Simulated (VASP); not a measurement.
Crystal: NbTe2.

```
Te Nb
1.0
     3.72046    0.00000    0.00000
    -1.86023    3.22202    0.00000
     0.00000    0.00000    7.14827
Te Nb
2 1
Direct
  0.33333 0.66667 0.25437
  0.66667 0.33333 0.74563
  0.00000 0.00000 0.00000
```

Measurements of this composition are mostly on another form, of space group No. 12.

| Property | Result |
| --- | --- |
| Program | VASP 6.6.1 |
| Task | relaxation of cell and atoms |
| Functional | PBEsol |
| Potentials or basis | VASP PAW PBE potentials, release 64 (Te, Nb_sv) |
| Cutoff | 600 eV |
| k mesh | 8 × 8 × 4 |
| Occupations | fermi-dirac, width 0.05 eV |
| Spin | no spin polarisation |

At the start: pressure -3.5 GPa; volume 28.56 Å³/atom.

Question: Where does the relaxation end?

Answer: Over 14 steps the energy falls by 30.4 meV/atom and the volume is 25.57 Å³/atom (-10.5 %); space group P-3m1 (No. 164, to 0.05 Å).

Step by step:
```tsv
step	energy change (eV)	largest force (eV/Å)	pressure (GPa)	volume (Å³)
1	0.0000	0.1246	-3.53	85.69
2	0.0040	1.0353	4.50	78.12
3	-0.0465	0.4134	0.03	81.85
4	-0.0634	0.2356	-0.06	81.00
5	-0.0671	0.0954	-0.09	80.33
6	-0.0671	0.1025	-0.08	80.37
7	-0.0700	0.0954	-0.11	80.09
8	-0.0780	0.0767	-0.15	79.27
9	-0.0893	0.0343	-0.10	77.60
10	-0.0757	0.0987	0.52	74.21
11	-0.0910	0.0545	0.17	76.84
12	-0.0912	0.0452	0.18	76.59
13	-0.0836	0.2716	-1.56	77.48
14	-0.0913	0.0053	-0.04	76.70
```

Final structure:
```yaml
crystal:
  lattice:
    - [3.62704, 0.00000, 0.00000]
    - [-1.81352, 3.14111, 0.00000]
    - [0.00000, 0.00000, 6.73235]
  atoms:
    - { symbol: Te, position: [0.33333, 0.66667, 0.27219] }
    - { symbol: Te, position: [0.66667, 0.33333, 0.72781] }
    - { symbol: Nb, position: [0.00000, 0.00000, 0.00000] }
```

Caveat: the PAW data sets were made with another functional, which shifts forces and pressure a little; this functional lacks dispersion, which binds the layers, so the pressure and a relaxed spacing across them are unreliable.

The PBEsol cell relaxation behind this (3 atoms in its input) took 9.7 min of wall time on one MPI rank of Intel Xeon Platinum 8259CL (Skylake/Cascade Lake). Launch command: `mpirun -np 1 vasp_std > vasp.out`. The host was shared with other jobs.
